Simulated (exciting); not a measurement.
# MgTe (Fm-3m) in exciting: further runs, part 2 of 2

exciting sodium. The steps go on from the part before.

## 3. TDDFT spectrum, PBE

Input file run_exciting.py:

```python
import subprocess
import xml.etree.ElementTree as ET
from ase.io import read
from ase.units import Bohr

atoms = read("POSCAR")
rmt = {'Te': 2.3, 'Mg': 2.0}  # bohr
tasks = """
<groundstate do="fromscratch" ngridk="5 5 5" rgkmax="6.3" gmaxvr="14" lmaxapw="10" lmaxmat="10" lmaxvr="8" xctype="GGA_PBE" stype="Gaussian" swidth="0.00018375" nempty="10" ValenceRelativity="iora*" epsengy="1e-05" epspot="1e-05" maxscl="60" outputlevel="normal"/>
<xs xstype="TDDFT" ngridk="6 6 6" vkloff="0.097 0.273 0.493" nempty="30" gqmax="2" broad="0.007" scissor="0.018375" tevout="true">
  <energywindow intv="0 0.7" points="250"/>
  <tddft fxctype="LRCstatic" alphalrc="0.5"/>
  <qpointset>
    <qpoint>0 0 0</qpoint>
  </qpointset>
</xs>
"""

root = ET.Element("input")
ET.SubElement(root, "title").text = "MgTe"
structure = ET.SubElement(root, "structure", speciespath="./", tshift="false")
crystal = ET.SubElement(structure, "crystal", scale="1.0")
for vector in atoms.cell / Bohr:
    ET.SubElement(crystal, "basevect").text = " ".join(f"{x:.12f}" for x in vector)
symbols = atoms.get_chemical_symbols()
for element in dict.fromkeys(symbols):
    species = ET.SubElement(structure, "species", speciesfile=element + ".xml", rmt=str(rmt[element]))
    for symbol, position in zip(symbols, atoms.get_scaled_positions(wrap=False)):
        if symbol == element:
            ET.SubElement(species, "atom", coord=" ".join(f"{x:.12f}" for x in position))
root.extend(ET.fromstring("<tasks>" + tasks + "</tasks>"))
ET.indent(root)
ET.ElementTree(root).write("input.xml")
subprocess.run(["exciting_smp"], check=True)
```

Input file POSCAR:

```
MgTe
1.0
    0.0000000000      2.9723952200      2.9723952200
    2.9723952200      0.0000000000      2.9723952200
    2.9723952200      2.9723952200      0.0000000000
Te Mg
1 1
Direct
    0.5000000000      0.5000000000      0.5000000000
    0.0000000000      0.0000000000      0.0000000000
```

Potentials or basis: all-electron LAPW+lo, shipped species files, valence relativity iora*.

Launch:

```
> OMP_NUM_THREADS=1 python run_exciting.py
```

Output:

```text
================================================================================
EXCITING SODIUM started
[... 10 lines left out ...]

 Lattice vectors (cartesian) :
      0.0000000000      5.6170129035      5.6170129035
      5.6170129035      0.0000000000      5.6170129035
      5.6170129035      5.6170129035      0.0000000000

 Reciprocal lattice vectors (cartesian) :
     -0.5592995258      0.5592995258      0.5592995258
      0.5592995258     -0.5592995258      0.5592995258
      0.5592995258      0.5592995258     -0.5592995258

 Unit cell volume                           :     354.4428829264
 Brillouin zone volume                      :       0.6998312715

 Species :    1 (Te)
     parameters loaded from                 :    Te.xml
     name                                   :    tellurium
     nuclear charge                         :     -52.00000000
     electronic charge                      :      52.00000000
     atomic mass                            :  232600.57070000
     muffin-tin radius                      :       2.30000000
     # of radial points in muffin-tin       :     400

     atomic positions (lattice) :
       1 :   0.50000000  0.50000000  0.50000000

 Species :    2 (Mg)
[... 40 lines left out ...]

 Number of empty states                     :      10
 Total number of valence states             :      24

 Maximum Hamiltonian size                   :     216
 Maximum number of plane-waves              :     194
 Total number of local-orbitals             :      22

 Exchange-correlation type                  :      20
     Perdew-Burke-Ernzerhof, Phys. Rev. Lett. 77, 3865 (1996)
     Generalised gradient approximation (GGA)

 Smearing scheme                            :    Gaussian
 Smearing width                             :       0.00018375

 Using multisecant Broyden potential mixing
[... 16 lines left out ...]
+ SCF iteration number :    1                                                  +
++++++++++++++++++++++++++++++++++++++++++++++++++++++++++++++++++++++++++++++++
 Total energy                               :     -6999.95241095
 _______________________________________________________________
 Fermi energy                               :         0.18790079
 Kinetic energy                             :      7386.95547267
 Coulomb energy                             :    -14194.18310864
 Exchange energy                            :      -189.45751664
 Correlation energy                         :        -3.26725834
[... 526 lines left out ...]
 RMS change in effective potential (target) :  0.149625E-07  ( 0.100000E-04)
 Absolute change in total energy   (target) :  0.102157E-05  ( 0.100000E-04)
 Charge distance                   (target) :  0.226502E-08  ( 0.100000E-04)

++++++++++++++++++++++++++++++++++++++++++++++++++++++++++++++++++++++++++++++++
| Convergency criteria checked for the last 2 iterations                       +
| Convergence targets achieved. Performing final SCF iteration                 +
++++++++++++++++++++++++++++++++++++++++++++++++++++++++++++++++++++++++++++++++
 Total energy                               :     -6997.28909820
 _______________________________________________________________
 Fermi energy                               :         0.18497699
 Kinetic energy                             :      7388.48002678
 Coulomb energy                             :    -14193.09784488
 Exchange energy                            :      -189.40359821
 Correlation energy                         :        -3.26768190
[... 14 lines left out ...]
 Estimated fundamental gap                  :         0.02989069
        valence-band maximum at    1      0.0000  0.0000  0.0000
     conduction-band minimum at    8      0.4000  0.4000  0.0000

++++++++++++++++++++++++++++++++++++++++++++++++++++++++++++++++++++++++++++++++
[... 12 lines left out ...]
| EXCITING SODIUM stopped                                                      =
================================================================================
```

INFOXS.OUT:

```text
================================================================================
| EXCITING SODIUM started for task xsgeneigvec ( 301)                          =
[... 59 lines left out ...]
Info(idf): TDDFT linear optics finished for q - point:       1
Info(idf): TDDFT linear optics finished
Info(xsfinit): task Nr.     350 stopped gracefully

================================================================================
= EXCITING SODIUM stopped for task    350                                      =
================================================================================
```

Run time: 4.5 min. Hardware: 1 thread of Arm Neoverse V1, shared host; peak memory 0.39 GiB.

What came out:

```
Band gap on the k mesh                            : 0.81 eV, indirect (least direct gap 2.20 eV)
All electrons inside the program's atomic spheres : Te 49.11; Mg 10.24 (radii Te 2.3, Mg 2.0 bohr)
```

Levels at points of the mesh, in eV from the valence-band top:
| k point | band 10 | band 11 | band 12 | band 13 | band 14 | band 15 | band 16 | band 17 |
| --- | --- | --- | --- | --- | --- | --- | --- | --- |
| (0.00, 0.00, 0.00) | -11.42 | 0.00 | 0.00 | 0.00 | 2.20 | 6.04 | 6.04 | 6.04 |

Dielectric function (mean over the directions given):
| energy (eV) | real part | imaginary part |
| --- | --- | --- |
| 0.30 | 9.65 | 0.06 |
| 0.91 | 10.04 | 0.20 |
| 1.52 | 10.98 | 0.42 |
| 2.21 | 13.35 | 1.09 |
| 2.82 | 18.76 | 5.27 |
| 3.50 | 14.99 | 16.07 |
| 4.11 | 3.14 | 21.19 |
| 4.80 | -5.49 | 11.42 |
| 5.41 | -1.68 | 8.01 |
| 6.10 | -3.36 | 7.23 |
| 6.70 | -3.58 | 5.31 |
| 7.31 | -3.38 | 3.49 |
| 8.00 | -2.58 | 2.78 |
| 8.61 | -2.16 | 2.09 |
| 9.30 | -1.73 | 1.68 |
| 9.90 | -1.54 | 1.33 |
| 10.59 | -1.15 | 1.14 |
| 11.20 | -1.07 | 0.91 |
| 11.89 | -0.82 | 0.64 |
| 12.50 | -0.61 | 0.50 |
| 13.11 | -0.42 | 0.38 |
| 13.79 | -0.20 | 0.36 |
| 14.40 | -0.12 | 0.35 |
| 15.09 | 0.01 | 0.29 |
| 15.70 | 0.07 | 0.26 |
| 16.38 | 0.16 | 0.21 |
| 16.99 | 0.27 | 0.20 |
| 17.68 | 0.33 | 0.24 |
| 18.29 | 0.36 | 0.24 |
| 18.97 | 0.39 | 0.21 |

Caveat: the kernel's parameter is a trial value, not fitted to this crystal; the scissor shift is a trial value, not fitted to this crystal; spectra need much finer meshes, so this one isn't converged; spin-orbit coupling is left out, which moves the levels of the heavy elements; an odd mesh through Γ misses points on the zone boundary, where band edges often lie.
